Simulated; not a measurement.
# AlIr (Pm-3m): a series of runs

One crystal, AlIr, is run at these levels: PBE0; tasks: single point, equation of state.

Everything below comes from runs of the program. Logs are shortened: lines on timing, memory, paths and dates and some standing lists are left out, and cuts for length are marked.

## Step 1: Starting point

The structure is cubic, space group Pm-3m (No. 221). The conventional cell has a = 2.995 Å, b = 2.995 Å, c = 2.995 Å, α = 90.00°, β = 90.00°, γ = 90.00°. Ir (site symmetry m-3m) is surrounded by 8 Al at 2.59 Å. Al (site symmetry m-3m) has 8 Ir at 2.59 Å as nearest neighbours.

The cell comes from a database or a generator and needn't be the stable form of this composition.

## Step 2: Single point, PBE0, 12.62 Å³/atom (volume scaled by 0.94)

Input file input:

```
crystal:
  lattice:
    - [2.9334243328, 0.0, 0.0]
    - [0.0, 2.9334243328, 0.0]
    - [0.0, 0.0, 2.9334243328]
  atoms:
    - { symbol: Ir, position: [0.5, 0.5, 0.5] }
    - { symbol: Al, position: [0.0, 0.0, 0.0] }
hamiltonian:
  xc: pbe0
  pseudopotentials: { kind: paw }
kpoints:
  mp_grid: { grid: [6, 6, 6] }
scf:
  occupations: { method: fermi_dirac, width: 0.05 }
output:
  forces: true
  stress: true
  eigenvalues: true
  write_density: true
  write_potential: true
  elf: true
  volumetric_format: npy
```

Potentials or basis: built-in PAW.

Standard output:

```text
Warning: output.stress: scf.convergence.dr2_threshold = 1e-7 eV (the SCF's general default) is looser than the 2e-10 eV advised for a printed stress (1e-10 eV for each atom of the cell: 2). What an SCF threshold leaves in a stress goes as its square root, and in the free energy as the threshold itself, and one threshold admits the most on a small cell: of the crystals measured, under no hybrid functional and no lock of the moments, on runs that ended without the residual-converged pass, on stresses that held no estimate of that error, the worst erred by over 100 MPa in a component at 1e-7 eV an atom and by under 5 at 1e-10. Set scf.convergence.dr2_threshold to 2e-10 eV or tighter. The threshold is an SCF's pass mark: one that does not reach it within its budget of iterations ends unconverged, or closes short of it on a stop that the run arms, and scf.convergence.dr2_threshold's page says what that costs each kind of run
Warning: output.stress: scf.exx.energy_threshold = 1e-6 eV is looser than the 2e-8 eV advised for a stress under a hybrid functional (1e-8 eV for each atom of the cell: 2). Every SCF of the exchange loop can meet its threshold on dr2 while the loop round them stops early: no threshold on dr2 bounds what that leaves in the stress. Set scf.exx.energy_threshold to 2e-8 eV or tighter. The threshold is the loop's pass mark: a loop that does not reach it within its budget of cycles ends unconverged, and scf.exx.energy_threshold's page has the law
GPUs: using 1 of 1 available (devices: 1).
Engine: dft, x86_64-unknown-linux-gnu
Pseudopotentials: kind: paw
Pseudopotential: Ir, paw, valence charge 17, recommended cutoff 420 eV (normal), Ir.paw
Pseudopotential: Al, paw, valence charge 3, recommended cutoff 420 eV (normal), Al.paw
Functional definition: PBE0
  parameter a = 0.25
  parameter kappa = 0.804
  parameter beta = 0.06672455060314922
  exchange = (1 - a)*pbe_x(kappa = kappa, mu = beta*pi^2/3) + a*exact_x
  correlation = pbe_c(beta = beta)
device memory: the entry about to start is reckoned to put 0.4 GiB on a device that reports 54.1 GiB free (of which the cap on the GPU budget leaves the run 18.0 GiB)
GPU FFT provider: cuFFT
GPU libraries: cuBLAS 13.8.2, cuFFT 12.4.0, cuSOLVER 12.3.4
Crystal: 2 atoms, lattice volume = 25.242 Å³
Basis set: ecut = 420 eV, 485 PW (Γ), exchange–correlation on 40×40×40 points (8 copies of the dense FFT grid, shifted against one another)
Bands: 14, of which v1, the nominal top of the filled ones, is band 10 counted from 1 (9 counted from 0)
Symmetry: 48 space group operations
Space group: Pm-3m (ITA 221), of the structure as read, at distance tolerance 2.9e-5 Å
k-points: 20 of 216
Non-local potential: Ir, projectors of the file, l = 0: 3, l = 1: 2, l = 2: 2, l = 3: 1
Non-local potential: Al, projectors of the file, l = 0: 2, l = 1: 2, l = 2: 1
PAW form: soft (Blöchl's): semilocal exchange-correlation on the pseudo side does not see the compensation charge
PAW frozen core: Ir, regenerated for the run's functional, and the local potential with it (the file was generated under x = pbe(κ = 0.804, μ = 0.2195149727645171), c = pbe(β = 0.06672455060314922))
PAW frozen core: Al, regenerated for the run's functional, and the local potential with it (the file was generated under x = pbe(κ = 0.804, μ = 0.2195149727645171), c = pbe(β = 0.06672455060314922))
PAW one-centre angular grid: Ir, 590 points (default); XC on 64 Gauss nodes
PAW one-centre angular grid: Al, 110 points (default); XC on 64 Gauss nodes
Initial density: superposition of atomic densities (neutral atoms: chi_scale 0, normalization atom), corrected by the library's trained network
Initial wavefunctions: pseudopotential atomic-orbital guess
GPU buffer pool allocated for 8000 grid points (all kernels)
GPU transforms: local potential and band sums: pruned to the plane-wave sphere, on 20×20×20
Functional: x = pbe(κ = 0.804, μ = 0.2195149727645171), c = pbe(β = 0.06672455060314922), warm-up for x = 0.75 pbe(κ = 0.804, μ = 0.2195149727645171) + 0.25 exact, c = pbe(β = 0.06672455060314922)
SCF iter   1: F=—  HF=-12474.451247 eV  |F-HF|=—  |Δ(HF+E_count)|=         —  Δρ=4.72e-3  dr2=4.50e-3  ethr=1.77e-3  ⟨swp⟩=6.2  Hψ=1154  notcnv=0
preconditioner: auto → none  [insulator: Δε(μ)=0.126 eV  Ē_g=10.250 eV  σ=0.050 eV  W_gap=0.54  n_scr=6 (ndim 8)  ℏωp=25.6 eV  f_vac=0.000  D(μ)=0.83/eV (n_scr^D=6)]
iter 2 solved again at ethr=9.37e-7 eV; its pass at ethr=2.25e-5 eV (dr2=1.87e-4 eV) is discarded
SCF iter   2: F=—  HF=-12474.450264 eV  |F-HF|=—  |Δ(HF+E_count)|=   9.82e-4  Δρ=1.28e-3  dr2=1.85e-4  ethr=9.37e-7  ⟨swp⟩=2.6  Hψ=1126  notcnv=0
SCF iter   3: F=—  HF=-12474.450287 eV  |F-HF|=—  |Δ(HF+E_count)|=   2.26e-5  Δρ=3.52e-4  dr2=6.13e-6  ethr=9.24e-7  ⟨swp⟩=3.0  Hψ=571  notcnv=0
SCF iter   4: F=—  HF=-12474.450298 eV  |F-HF|=—  |Δ(HF+E_count)|=   1.09e-5  Δρ=2.24e-5  dr2=6.97e-8  ethr=3.07e-8  ⟨swp⟩=3.4  Hψ=608  notcnv=0
SCF iter   5: F=-12474.450298 eV  HF=-12474.450298 eV  |F-HF|=4.40e-10  |Δ(HF+E_count)|=   3.39e-8  Δρ=2.34e-6  dr2=6.81e-10  ethr=3.49e-10  ⟨swp⟩=3.3  Hψ=628  notcnv=0
SCF 1 converged in 5 iterations: F = -12474.450298 eV  dr2 = 6.81e-10
[... 33 lines left out ...]
SCF 3 stopped early in 5 iterations: F = -12474.436615 eV  dr2 = 1.11e-4
hybrid outer 2: dexx = +2.205e-3 eV, tail = 1.50e-3 eV, Δε = 1.83e-1 eV (about 5.16e-2 eV left of the loop's levels)
GPU FFT provider: cuFFT
GPU libraries: cuBLAS 13.8.2, cuFFT 12.4.0, cuSOLVER 12.3.4
GPU buffer pool allocated for 8000 grid points (all kernels)
GPU transforms: local potential and band sums: pruned to the plane-wave sphere, on 20×20×20
Exchange kernel: α = 0.2500, full range, Wigner–Seitz truncation, v(0) = 10616.8371 eV·Å³, q-mesh 6×6×6, nearest image of the exchange supercell L = 17.60 Å, pair-density grid 15×15×15, without the augmentation charges, whose exchange is taken in its separable form by FFT convolution over the k-point mesh (sized by the pseudopotential files, 20×20×20 at the most), smooth part of the exact exchange by density-matrix convolution in up to 2.11 GiB of GPU memory as planned if the GPU has room (build and FFT work areas not counted)
Frozen-core exchange: fock
SCF iter   1: F=—  HF=-12474.436737 eV  |F-HF|=—  |Δ(HF+E_count)|=         —  Δρ=1.98e-4  dr2=8.38e-5  ethr=5.68e-6  ⟨swp⟩=2.0  Hψ=560  notcnv=0
preconditioner: auto → none  [insulator: Δε(μ)=0.876 eV  Ē_g=12.489 eV  σ=0.050 eV  W_gap=0.65  n_scr=6 (ndim 8)  ℏωp=25.6 eV  f_vac=0.000  D(μ)=0.29/eV (n_scr^D=0)]
SCF iter   2: F=—  HF=-12474.436735 eV  |F-HF|=—  |Δ(HF+E_count)|=   2.12e-6  Δρ=1.24e-5  dr2=7.55e-5  ethr=3.66e-8  ⟨swp⟩=3.1  Hψ=563  notcnv=0
SCF iter   3: F=—  HF=-12474.436936 eV  |F-HF|=—  |Δ(HF+E_count)|=   2.01e-4  Δρ=4.81e-5  dr2=9.52e-5  ethr=6.74e-11  ⟨swp⟩=4.7  Hψ=1023  notcnv=0
SCF iter   4: F=—  HF=-12474.437103 eV  |F-HF|=—  |Δ(HF+E_count)|=   1.67e-4  Δρ=2.99e-5  dr2=6.06e-5  ethr=6.74e-11  ⟨swp⟩=4.0  Hψ=739  notcnv=0
Mixer restart at iter 4: flushing history
SCF iter   5: F=—  HF=-12474.437230 eV  |F-HF|=—  |Δ(HF+E_count)|=   1.27e-4  Δρ=1.66e-5  dr2=1.15e-5  ethr=6.74e-11  ⟨swp⟩=4.0  Hψ=709  notcnv=0
SCF iter   6: F=—  HF=-12474.437266 eV  |F-HF|=—  |Δ(HF+E_count)|=   3.54e-5  Δρ=1.21e-5  dr2=2.45e-6  ethr=6.74e-11  ⟨swp⟩=4.0  Hψ=752  notcnv=0
SCF iter   7: F=—  HF=-12474.437271 eV  |F-HF|=—  |Δ(HF+E_count)|=   4.68e-6  Δρ=1.72e-5  dr2=4.02e-7  ethr=6.74e-11  ⟨swp⟩=4.0  Hψ=717  notcnv=0
SCF iter   8: F=-12474.437271 eV  HF=-12474.437271 eV  |F-HF|=1.46e-7  |Δ(HF+E_count)|=   6.73e-7  Δρ=2.15e-5  dr2=1.67e-7  ethr=6.74e-11  ⟨swp⟩=4.0  Hψ=777  notcnv=0
SCF 4 stopped early in 8 iterations: F = -12474.437271 eV  dr2 = 1.67e-7
hybrid outer 3: dexx = +1.078e-3 eV, tail = 6.72e-7 eV, Δε = 2.10e-1 eV (about 7.46e-3 eV left of the loop's levels)
GPU FFT provider: cuFFT
GPU libraries: cuBLAS 13.8.2, cuFFT 12.4.0, cuSOLVER 12.3.4
GPU buffer pool allocated for 8000 grid points (all kernels)
GPU transforms: local potential and band sums: pruned to the plane-wave sphere, on 20×20×20
Exchange kernel: α = 0.2500, full range, Wigner–Seitz truncation, v(0) = 10616.8371 eV·Å³, q-mesh 6×6×6, nearest image of the exchange supercell L = 17.60 Å, pair-density grid 15×15×15, without the augmentation charges, whose exchange is taken in its separable form by FFT convolution over the k-point mesh (sized by the pseudopotential files, 20×20×20 at the most), smooth part of the exact exchange by density-matrix convolution in up to 2.11 GiB of GPU memory as planned if the GPU has room (build and FFT work areas not counted)
Frozen-core exchange: fock
SCF iter   1: F=—  HF=-12474.437282 eV  |F-HF|=—  |Δ(HF+E_count)|=         —  Δρ=1.80e-6  dr2=3.81e-9  ethr=1.11e-8  ⟨swp⟩=2.2  Hψ=564  notcnv=0
preconditioner: auto → none  [insulator: Δε(μ)=0.272 eV  Ē_g=12.484 eV  σ=0.050 eV  W_gap=0.64  n_scr=6 (ndim 8)  ℏωp=25.6 eV  f_vac=0.000  D(μ)=0.14/eV (n_scr^D=0)]
SCF iter   2: F=-12474.437282 eV  HF=-12474.437282 eV  |F-HF|=4.32e-9  |Δ(HF+E_count)|=   1.98e-8  Δρ=3.67e-6  dr2=5.09e-9  ethr=3.42e-12  ⟨swp⟩=4.0  Hψ=775  notcnv=0
SCF 5 converged in 2 iterations: F = -12474.437282 eV  dr2 = 5.09e-9
  Residual-converged pass: ⟨swp⟩=1.9  Hψ=358  notcnv=0  max |occ|·‖R‖ = 2.4e-6 eV (tolerance 2.4e-6 eV)  dr2=5.09e-9  dr2_onsite=1.94e-10  max |Δocc| = 3.3e-14
hybrid outer 4: dexx = +2.332e-8 eV, tail = 1.60e-8 eV, Δε = 3.10e-3 eV (about 1.62e-3 eV left of the loop's levels)
hybrid SCF converged: 4 outer / 21 inner (+5 warm-up), last move |dexx| = 2.33e-8 eV, tail = 1.60e-8 eV
Stability not checked: this state was not tested for a lower state beside it, because the functional holds exact exchange (a hybrid, or Hartree-Fock), whose exchange loop this test does not read (fock_operator; see scf.lower_state_search)
Free energy (F): -12474.437282 eV
Frozen-core exchange: fock
Harris-Foulkes:  -12474.437282 eV  (|F-HF|=4.32e-9)
Internal energy: -12474.436183 eV  (E = F + TS)
E sigma→0 (E₀):  -12474.436733 eV
Entropy (-TS):   -0.001099 eV (-0.549 meV/atom)
Fermi energy:    20.377802 eV
--- Per-component energies (eV) ---
  E_band       = -184.720732
  E_kinetic    = 656.287638
  E_local      = -1562.786996  (includes V_loc(G=0)·N_el)
  E_nonlocal   = 83.583775
  E_hartree    = 629.474937
  E_xc         = -240.675887
  E_vxc        = -258.143419  (∫ρ·V_xc dr)
  E_exx        = -70.152570  (= α·E_x^exact, valence–valence)
  E_paw        = -9691.905062  (= ΣΔE_a)
  E_vpaw       = -222.309824  (= ΣTr[D̂ρ^β])
  E_aug_tail   = 0.000061  (compensation charges beyond the density's cutoff)
  E_ewald      = -2276.003099
  E_core_change = -2.258980  (= ΣΔE_core)
  E_smearing   = -0.001099  (= −TS)
  E_closure    = 0.000000  (closes the sum)
  Σ components = -12474.437282   (vs F -12474.437282, Δ=1.82e-12)
--- Forces (eV/Å), atoms counted from 1 ---
  atom   1  Ir     0.00000000    -0.00000000    -0.00000000
  atom   2  Al    -0.00000000    -0.00000000    -0.00000000
  max |Σ_I F_I| component: 1.74e-29 eV/Å
--- Stress (GPa, compression-positive) ---
       15.773844       0.000000       0.000000
       -0.000000      15.773844       0.000000
        0.000000       0.000000      15.773844
  P = ⅓ Tr σ = 15.7738 GPa (157.738 kbar)
--- Band table (eV; the first three rows and the last of 20) ---
  k-point 0: bands = ["-77.3764", "-32.9094", "-32.9094", "-32.9094", "5.5491", "12.6359", "12.6359", "17.2782", "17.2782", "17.2782", "25.6548", "25.6548", "25.6548", "31.7831"]
  k-point 1: bands = ["-77.3742", "-32.9714", "-32.9053", "-32.9053", "6.1978", "12.8444", "12.8849", "16.5445", "16.5445", "17.3553", "23.5645", "26.8172", "26.8172", "30.1832"]
  k-point 2: bands = ["-77.3697", "-33.0948", "-32.8971", "-32.8971", "7.9322", "12.6910", "13.3097", "15.4256", "15.4256", "17.5160", "21.6153", "27.8577", "29.1323", "29.1323"]
  k-point 19: bands = ["-77.3491", "-33.1196", "-33.1196", "-33.1196", "11.4338", "11.4338", "11.4338", "20.0169", "20.0169", "22.4610", "22.7117", "22.7117", "22.7117", "29.0900"]
```

Run time: 9.2 s. Hardware: 1 × NVIDIA H100 80GB HBM3 with 2 threads of AMD EPYC 7R13 (Zen 3), shared host; peak memory 1.9 GiB.

Results:

| Item | Value |
| --- | --- |
| Free energy | -12474.4373 eV |
| Pressure | 15.8 GPa |
| Band gap on the k mesh | none (metal or under the smearing width) |

Caveat: the PAW data sets come from PBE, with cores solved anew for the run's functional, which leaves a small shift of forces and pressure; the thresholds are loose for stress.

## Step 3: Single point, PBE0, 12.89 Å³/atom (volume scaled by 0.96)

Input file input:

```
crystal:
  lattice:
    - [2.9540829313, 0.0, 0.0]
    - [0.0, 2.9540829313, 0.0]
    - [0.0, 0.0, 2.9540829313]
  atoms:
    - { symbol: Ir, position: [0.5, 0.5, 0.5] }
    - { symbol: Al, position: [0.0, 0.0, 0.0] }
hamiltonian:
  xc: pbe0
  pseudopotentials: { kind: paw }
kpoints:
  mp_grid: { grid: [6, 6, 6] }
scf:
  occupations: { method: fermi_dirac, width: 0.05 }
output:
  forces: true
  stress: true
  eigenvalues: true
```

Potentials or basis: built-in PAW.

It took 9.1 s on 1 × NVIDIA H100 80GB HBM3 with 2 threads of AMD EPYC 7R13 (Zen 3), shared host; peak memory 1.9 GiB.

It converged, with:

| Property | Result |
| --- | --- |
| Free energy | -12474.4790 eV |
| Pressure | 9.2 GPa |
| Band gap on the k mesh | none (metal or under the smearing width) |

Caveat: the PAW data sets come from PBE, with cores solved anew for the run's functional, which leaves a small shift of forces and pressure; the thresholds are loose for stress.

## Step 4: Single point, PBE0, 13.16 Å³/atom (volume scaled by 0.98)

Edit input of step 3 so:

```diff
@@ -2,5 +2,5 @@
   lattice:
-    - [2.9540829313, 0.0, 0.0]
-    - [0.0, 2.9540829313, 0.0]
-    - [0.0, 0.0, 2.9540829313]
+    - [2.9744565609, 0.0, 0.0]
+    - [0.0, 2.9744565609, 0.0]
+    - [0.0, 0.0, 2.9744565609]
   atoms:
@@ -19 +19,5 @@
   eigenvalues: true
+  write_density: true
+  write_potential: true
+  elf: true
+  volumetric_format: npy
```

Run time: 9.3 s. Hardware: 1 × NVIDIA H100 80GB HBM3 with 2 threads of AMD EPYC 7R13 (Zen 3), shared host; peak memory 1.9 GiB.

Results (log left out):

* Free energy: -12474.4999 eV
* Pressure: 3.3 GPa
* Band gap on the k mesh: none (metal or under the smearing width)

Caveat: the PAW data sets come from PBE, with cores solved anew for the run's functional, which leaves a small shift of forces and pressure; the thresholds are loose for stress.

## Step 5: Single point, PBE0, 13.43 Å³/atom

Input file input:

```
crystal:
  lattice:
    - [2.99455485, 0.0, 0.0]
    - [0.0, 2.99455485, 0.0]
    - [0.0, 0.0, 2.99455485]
  atoms:
    - { symbol: Ir, position: [0.5, 0.5, 0.5] }
    - { symbol: Al, position: [0.0, 0.0, 0.0] }
hamiltonian:
  xc: pbe0
  pseudopotentials: { kind: paw }
kpoints:
  mp_grid: { grid: [6, 6, 6] }
scf:
  occupations: { method: fermi_dirac, width: 0.05 }
output:
  forces: true
  stress: true
  eigenvalues: true
```

It took 9.3 s on 1 × NVIDIA H100 80GB HBM3 with 2 threads of AMD EPYC 7R13 (Zen 3), shared host; peak memory 1.9 GiB.

Results (log left out):

| Quantity | Value |
| --- | --- |
| Free energy | -12474.5021 eV |
| Pressure | -1.9 GPa |
| Band gap on the k mesh | none (metal or under the smearing width) |

Caveat: the PAW data sets come from PBE, with cores solved anew for the run's functional, which leaves a small shift of forces and pressure; the thresholds are loose for stress.

## Step 6: Single point, PBE0, 13.70 Å³/atom (volume scaled by 1.02)

Edit input of step 5 so:

```diff
@@ -2,5 +2,5 @@
   lattice:
-    - [2.99455485, 0.0, 0.0]
-    - [0.0, 2.99455485, 0.0]
-    - [0.0, 0.0, 2.99455485]
+    - [3.014386917, 0.0, 0.0]
+    - [0.0, 3.014386917, 0.0]
+    - [0.0, 0.0, 3.014386917]
   atoms:
```

Potentials or basis: built-in PAW.

It took 9.3 s on 1 × NVIDIA H100 80GB HBM3 with 2 threads of AMD EPYC 7R13 (Zen 3), shared host; peak memory 1.9 GiB.

The run converged. Its results:

| Quantity | Value |
| --- | --- |
| Free energy | -12474.4878 eV |
| Pressure | -6.5 GPa |
| Band gap on the k mesh | none (metal or under the smearing width) |

Caveat: the PAW data sets come from PBE, with cores solved anew for the run's functional, which leaves a small shift of forces and pressure; the thresholds are loose for stress.

## Step 7: Single point, PBE0, 13.96 Å³/atom (volume scaled by 1.04)

Edit input of step 6 so:

```diff
@@ -2,5 +2,5 @@
   lattice:
-    - [3.014386917, 0.0, 0.0]
-    - [0.0, 3.014386917, 0.0]
-    - [0.0, 0.0, 3.014386917]
+    - [3.0339614065, 0.0, 0.0]
+    - [0.0, 3.0339614065, 0.0]
+    - [0.0, 0.0, 3.0339614065]
   atoms:
```

Run time: 9.4 s. Hardware: 1 × NVIDIA H100 80GB HBM3 with 2 threads of AMD EPYC 7R13 (Zen 3), shared host; peak memory 1.9 GiB.

Results (log left out):

* Free energy: -12474.4589 eV
* Pressure: -10.7 GPa
* Band gap on the k mesh: none (metal or under the smearing width)

Caveat: the PAW data sets come from PBE, with cores solved anew for the run's functional, which leaves a small shift of forces and pressure; the thresholds are loose for stress.

## Step 8: Single point, PBE0, 14.23 Å³/atom (volume scaled by 1.06)

Edit input of step 7 so:

```diff
@@ -2,5 +2,5 @@
   lattice:
-    - [3.0339614065, 0.0, 0.0]
-    - [0.0, 3.0339614065, 0.0]
-    - [0.0, 0.0, 3.0339614065]
+    - [3.0532865225, 0.0, 0.0]
+    - [0.0, 3.0532865225, 0.0]
+    - [0.0, 0.0, 3.0532865225]
   atoms:
```

Wall time 16 s (1 × NVIDIA H100 80GB HBM3 with 2 threads of AMD EPYC 7R13 (Zen 3), shared host); peak memory 1.9 GiB.

Results (log left out):

| Quantity | Value |
| --- | --- |
| Free energy | -12474.4167 eV |
| Pressure | -14.4 GPa |
| Band gap on the k mesh | none (metal or under the smearing width) |

Caveat: the PAW data sets come from PBE, with cores solved anew for the run's functional, which leaves a small shift of forces and pressure; the thresholds are loose for stress.

## Step 9: Equation of state, PBE0

Potentials or basis: built-in PAW.

This step only gathers the single runs of the series.

What came out:

```yaml
Equilibrium_volume: 13.33 Å³/atom
Bulk_modulus: 256 GPa
Pressure_derivative_of_the_bulk_modulus: 4.8
```

Energy against volume, from the lowest point:
```csv
volume (Å³/atom),energy (meV/atom)
12.621,32.42
12.890,11.57
13.158,1.14
13.427,0.00
13.695,7.18
13.964,21.63
14.232,42.73
```

Caveat: the PAW data sets were made with another functional, which shifts forces and pressure a little. The run has no spin-orbit coupling, so splittings on Ir are missing.
